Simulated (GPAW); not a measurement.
A run of GPAW 26.7.0 is set up as follows.

Contents of run.py:

```python
from ase.dft.bandgap import bandgap
from ase.io import read, write
from ase.units import GPa
from gpaw import GPAW, PW, setup_paths

setup_paths.insert(0, '.')

atoms = read('TaAl3.xyz')

calc = GPAW(mode=PW(600),
            xc='PBEsol',
            kpts={'size': (10, 10, 10), 'gamma': True},
            occupations={'name': 'methfessel-paxton', 'order': 0, 'width': 0.02},
            nbands=24,
            convergence={'density': 1e-05, 'energy': 1e-05},
            maxiter=150,
            txt='gpaw.txt')
atoms.calc = calc
energy = atoms.get_potential_energy()
forces = atoms.get_forces()
stress = atoms.get_stress()
calc.write('gs.gpw')
write('result.traj', atoms)
print(f'Energy: {energy:.6f} eV')
print('Forces (eV/A):')
print(forces.round(4))
print('Stress (GPa):', (stress / GPa).round(3))
print('Fermi level:', round(calc.get_fermi_level(), 4), 'eV')
print(f'Gap: {bandgap(calc)[0]:.4f} eV, direct: {bandgap(calc, direct=True)[0]:.4f} eV')
```

TaAl3.xyz

```xyz
4
Lattice="-1.9206000000 1.9206000000 4.2701000000 1.9206000000 -1.9206000000 4.2701000000 1.9206000000 1.9206000000 -4.2701000000" Properties=species:S:1:pos:R:3 pbc="T T T"
Ta     0.0000000000      0.0000000000      4.2701000000
Al     1.9206000000      0.0000000000      2.1350500000
Al     0.0000000000      1.9206000000      2.1350500000
Al     0.0000000000      0.0000000000      0.0000000000
```

Potentials or basis: PAW data sets generated in the run's folder for this functional, pw.

Launch:

```sh
$ gpaw-setup -f PBEsol Al Ta
$ OMP_NUM_THREADS=1 python run.py
```

Predict the band gap on the k mesh.

none (metal or under the smearing width).

Predict the pressure.

-1.1 GPa.

Stress tensor (GPa, compression positive):
```
-1.00  0.00  0.00
 0.00 -1.00  0.00
 0.00  0.00 -1.29
```

Spin-orbit coupling is left out, which matters for the levels of Ta.

Run time: the PBEsol single point behind this (4 atoms in its input) needed 2 min of wall time on one thread of Arm Neoverse V2. The host was shared with other jobs.
